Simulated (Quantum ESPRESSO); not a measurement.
# InAs (F-43m) in Quantum ESPRESSO: settings compared, part 2 of 2

Quantum ESPRESSO 7.5.

### 4 Single point, PBE

pw.in

```
&CONTROL
  calculation = 'scf'
  prefix = 'pwscf'
  outdir = './tmp'
  pseudo_dir = './pseudo'
  tprnfor = .true.
  tstress = .true.
  disk_io = 'nowf'
/
&SYSTEM
  ibrav = 0
  nat = 2
  ntyp = 2
  ecutwfc = 70
  nbnd = 15
  occupations = 'smearing'
  smearing = 'fd'
  degauss = 0.00367493
/
&ELECTRONS
  conv_thr = 4d-10
  electron_maxstep = 120
  mixing_beta = 0.5
/
ATOMIC_SPECIES
In   114.8180 In_ONCV_PBE-1.2.upf
As    74.9216 As_ONCV_PBE-1.2.upf
CELL_PARAMETERS angstrom
   0.0000000000    3.0180000000    3.0180000000
   3.0180000000    0.0000000000    3.0180000000
   3.0180000000    3.0180000000    0.0000000000
ATOMIC_POSITIONS crystal
In     0.0000000000    0.0000000000    0.0000000000
As     0.7500000000    0.7500000000    0.7500000000
K_POINTS automatic
4 4 4 0 0 0
```

Potentials or basis: SG15 PBE 1.2.

Run with:

```bash
OMP_NUM_THREADS=1 mpirun -n 2 pw.x -nk 2 -in pw.in > pw.out
```

pw.out:

```text
This program is part of the open-source Quantum ESPRESSO suite
     for quantum simulation of materials; please cite
         "P. Giannozzi et al., J. Phys.:Condens. Matter 21 395502 (2009);
         "P. Giannozzi et al., J. Phys.:Condens. Matter 29 465901 (2017);
         "P. Giannozzi et al., J. Chem. Phys. 152 154105 (2020);
     in publications or presentations arising from this work. More details at

     Message from routine setup:
     using ibrav=0 with symmetry is DISCOURAGED, use correct ibrav instead

     K-points division:     npool     =       2
     Subspace diagonalization in iterative solution of the eigenvalue problem:
     a serial algorithm will be used

     G-vector sticks info
     --------------------
     sticks:   dense  smooth     PW     G-vecs:    dense   smooth      PW
     Sum        1261    1261    361                29363    29363    4573

     Using Slab Decomposition

     bravais-lattice index     =            0
     lattice parameter (alat)  =       8.0655  a.u.
     unit-cell volume          =     371.0089 (a.u.)^3
     number of atoms/cell      =            2
     number of atomic types    =            2
     number of electrons       =        18.00
     number of Kohn-Sham states=           15
     kinetic-energy cutoff     =      70.0000  Ry
     charge density cutoff     =     280.0000  Ry
     scf convergence threshold =      4.0E-10
     mixing beta               =       0.5000
     number of iterations used =            8  plain     mixing
     Exchange-correlation= PBE
                           (   1   4   3   4   0   0   0)

     celldm(1)=   8.065534  celldm(2)=   0.000000  celldm(3)=   0.000000
     celldm(4)=   0.000000  celldm(5)=   0.000000  celldm(6)=   0.000000

[... 8 lines left out ...]
               b(3) = (  0.707107  0.707107 -0.707107 )

     PseudoPot. # 1 for In read from file:
     In_ONCV_PBE-1.2.upf
     Pseudo is Norm-conserving, Zval = 13.0
     Generated using ONCVPSP code by D. R. Hamann
     Using radial grid of  602 points,  6 beta functions with:
                l(1) =   0
                l(2) =   0
                l(3) =   1
                l(4) =   1
                l(5) =   2
                l(6) =   2

     PseudoPot. # 2 for As read from file:
     As_ONCV_PBE-1.2.upf
     Pseudo is Norm-conserving, Zval =  5.0
     Generated using ONCVPSP code by D. R. Hamann
     Using radial grid of  602 points,  6 beta functions with:
                l(1) =   0
                l(2) =   0
                l(3) =   1
                l(4) =   1
                l(5) =   2
                l(6) =   2

     atomic species   valence    mass     pseudopotential
     In               13.00   114.81800     In( 1.00)
     As                5.00    74.92160     As( 1.00)

     24 Sym. Ops. (no inversion) found

   Cartesian axes

     site n.     atom                  positions (alat units)
         1        In     tau(   1) = (   0.0000000   0.0000000   0.0000000  )
         2        As     tau(   2) = (   1.0606602   1.0606602   1.0606602  )

     number of k points=     8  Fermi-Dirac smearing, width (Ry)=  0.0037
                       cart. coord. in units 2pi/alat
        k(    1) = (   0.0000000   0.0000000   0.0000000), wk =   0.0312500
        k(    2) = (   0.1767767   0.1767767  -0.1767767), wk =   0.2500000
        k(    3) = (  -0.3535534  -0.3535534   0.3535534), wk =   0.1250000
        k(    4) = (   0.3535534   0.0000000   0.0000000), wk =   0.1875000
        k(    5) = (  -0.1767767  -0.5303301   0.5303301), wk =   0.7500000
        k(    6) = (   0.0000000  -0.3535534   0.3535534), wk =   0.3750000
        k(    7) = (  -0.7071068   0.0000000   0.0000000), wk =   0.0937500
        k(    8) = (  -0.7071068   0.3535534   0.0000000), wk =   0.1875000

     Dense  grid:    29363 G-vectors     FFT dimensions: (  45,  45,  45)

     Initial potential from superposition of free atoms

     starting charge      17.8635, renormalised to      18.0000
     Starting wfcs are random

     Self-consistent Calculation

     iteration #  1     ecut=    70.00 Ry     beta= 0.50
     Davidson diagonalization with overlap
     ethr =  1.00E-02,  avg # of iterations =  8.8

     Threshold (ethr) on eigenvalues was too large:
     Diagonalizing with lowered threshold

     Davidson diagonalization with overlap
     ethr =  6.23E-04,  avg # of iterations =  1.9

     total energy              =    -117.26500107 Ry
     estimated scf accuracy    <       0.10562475 Ry

     iteration #  2     ecut=    70.00 Ry     beta= 0.50
     Davidson diagonalization with overlap
     ethr =  5.87E-04,  avg # of iterations =  2.0

     total energy              =    -117.28985103 Ry
     estimated scf accuracy    <       0.00571901 Ry

     iteration #  3     ecut=    70.00 Ry     beta= 0.50
     Davidson diagonalization with overlap
     ethr =  3.18E-05,  avg # of iterations =  5.9

     total energy              =    -117.29050069 Ry
     estimated scf accuracy    <       0.00118823 Ry

     iteration #  4     ecut=    70.00 Ry     beta= 0.50
     Davidson diagonalization with overlap
     ethr =  6.60E-06,  avg # of iterations =  3.0

     total energy              =    -117.29054665 Ry
     estimated scf accuracy    <       0.00001529 Ry

     iteration #  5     ecut=    70.00 Ry     beta= 0.50
     Davidson diagonalization with overlap
     ethr =  8.49E-08,  avg # of iterations =  5.6

     total energy              =    -117.29055561 Ry
     estimated scf accuracy    <       0.00000112 Ry

     iteration #  6     ecut=    70.00 Ry     beta= 0.50
     Davidson diagonalization with overlap
     ethr =  6.23E-09,  avg # of iterations =  2.0

     total energy              =    -117.29055585 Ry
     estimated scf accuracy    <       0.00000004 Ry

     iteration #  7     ecut=    70.00 Ry     beta= 0.50
     Davidson diagonalization with overlap
     ethr =  2.42E-10,  avg # of iterations =  2.2

     total energy              =    -117.29055587 Ry
     estimated scf accuracy    <          8.1E-09 Ry

     iteration #  8     ecut=    70.00 Ry     beta= 0.50
     Davidson diagonalization with overlap
     ethr =  4.49E-11,  avg # of iterations =  2.0

     End of self-consistent calculation

          k = 0.0000 0.0000 0.0000 (  3695 PWs)   bands (ev):

    -7.2075  -7.2075  -7.2075  -7.0807  -7.0807  -4.5906   7.1087   7.2948
     7.2948   7.2948  11.1860  11.1860  11.1860  14.8230  17.0081

          k = 0.1768 0.1768-0.1768 (  3675 PWs)   bands (ev):

    -7.2701  -7.1890  -7.1890  -7.0795  -7.0795  -3.9843   3.5766   6.7182
     6.7182   8.5364  11.9051  11.9051  12.4749  15.6804  15.8771

          k =-0.3536-0.3536 0.3536 (  3648 PWs)   bands (ev):

    -7.3262  -7.1758  -7.1758  -7.0726  -7.0726  -3.1086   1.4907   6.2982
     6.2982   8.2415  11.9543  11.9543  14.1620  16.3786  18.1383

          k = 0.3536 0.0000 0.0000 (  3655 PWs)   bands (ev):

    -7.3054  -7.1676  -7.1676  -7.0982  -7.0692  -3.7837   3.5836   5.8539
     5.8539   9.5377  10.0793  13.5677  13.5677  14.0260  17.7019

          k =-0.1768-0.5303 0.5303 (  3667 PWs)   bands (ev):

    -7.3488  -7.1578  -7.1490  -7.0964  -7.0673  -2.8775   1.8068   4.5332
     5.5264   9.5555  11.5259  13.2055  13.8728  16.5051  18.4100

          k = 0.0000-0.3536 0.3536 (  3669 PWs)   bands (ev):

    -7.3232  -7.1696  -7.1658  -7.0826  -7.0783  -3.1962   2.2967   4.4413
     6.2421   9.8874  12.3024  12.6448  12.7639  15.3837  17.0872

          k =-0.7071 0.0000 0.0000 (  3692 PWs)   bands (ev):

    -7.3847  -7.1259  -7.1259  -7.1192  -7.0577  -2.5588   1.4172   4.9516
     4.9516   8.8086   9.3341  16.5346  16.5920  16.5920  18.9662

          k =-0.7071 0.3536 0.0000 (  3676 PWs)   bands (ev):

    -7.3609  -7.1579  -7.1327  -7.0966  -7.0720  -2.5067   1.5607   4.3146
     4.3958  11.5176  11.5765  12.2940  13.3761  17.1531  19.0777

     the Fermi energy is     7.3304 ev

!    total energy              =    -117.29055587 Ry
     estimated scf accuracy    <          1.1E-10 Ry
     smearing contrib. (-TS)   =      -0.00022579 Ry
     internal energy E=F+TS    =    -117.29033008 Ry

     The total energy is F=E-TS. E is the sum of the following terms:
     one-electron contribution =     -44.48056864 Ry
     hartree contribution      =      31.51640722 Ry
     xc contribution           =     -17.20700216 Ry
     ewald contribution        =     -87.11916650 Ry

     convergence has been achieved in   8 iterations

     Forces acting on atoms (cartesian axes, Ry/au):

     atom    1 type  1   force =    -0.00000000   -0.00000000    0.00000000
     atom    2 type  2   force =    -0.00000000   -0.00000000    0.00000000

     Total force =     0.000000     Total SCF correction =     0.000000

     Computing stress (Cartesian axis) and pressure

          total   stress  (Ry/bohr**3)                   (kbar)     P=       50.48
   0.00034316  -0.00000000   0.00000000           50.48       -0.00        0.00
  -0.00000000   0.00034316   0.00000000           -0.00       50.48        0.00
   0.00000000   0.00000000   0.00034316            0.00        0.00       50.48

=------------------------------------------------------------------------------=
   JOB DONE.
=------------------------------------------------------------------------------=
```

Results:

```
Free energy            : -1595.8193 eV
Pressure               : 5.0 GPa
Band gap on the k mesh : none (metal or under the smearing width)
```

Levels at points of the mesh, in eV from the Fermi level:
```csv
k point,band 7,band 8,band 9,band 10,band 11,band 12
"(0.00, 0.00, 0.00)",-0.22,-0.04,-0.04,-0.04,3.86,3.86
"(0.00, 0.00, -0.50)",-5.84,-1.03,-1.03,0.91,4.62,4.62
"(0.00, -0.50, -0.50)",-5.91,-2.38,-2.38,1.48,2.00,9.20
```

Caveat: the k mesh is coarse (spacing up to 0.45 Å⁻¹), so the values aren't converged; this crystal is a semiconductor, whose small gap the functional closes, so the metal is an error of the method.

### 5 Summary

| level | k mesh | SCF threshold | q mesh for exact exchange | cutoff for exact exchange | gap on the mesh (eV) | pressure (GPa) |
| --- | --- | --- | --- | --- | --- | --- |
| PBE | 6 × 6 × 6 | 4e-10 Ry | - | - | none | 4.5 |
| PBE0 | 6 × 6 × 6 | 1e-07 Ry | 3 × 3 × 3 | 1904.8 eV | - | - |
| PBE | 4 × 4 × 4 | 4e-10 Ry | - | - | none | 5.0 |

Alike in all rows: task single point; potentials or basis SG15 PBE 1.2; no spin polarisation; cell as given; cutoff (eV) 952; smearing fermi-dirac 0.05 eV; the mesh is coarse, so values aren't converged.

Caveats: some runs use coarse meshes; this crystal is a semiconductor, whose small gap the functional closes, so the metal is an error of the method (some runs); the potentials were made for another functional, which shifts forces and pressure (some runs); exact exchange is sampled on a thinner mesh than the levels, which widens gaps by tenths of an eV, so levels and gap aren't listed (some runs); this program's forces and stress for hybrids aren't reliable and aren't listed (some runs).

Total energies depend on the potentials used, so only differences within one code and one set of settings carry meaning.

### 6 How close it comes

Step 2. Against the measured gap of InAs, 0.418 eV (direct; 4.2 K; a printed reference work, data compilation), the calculated 0.00 eV is off by -0.42 eV. Spin-orbit coupling on As, In is left out. The value is that of PBE on a finite k mesh, which can miss the band edges, without temperature or zero-point motion. Semilocal functionals fall short of measured gaps as a rule.
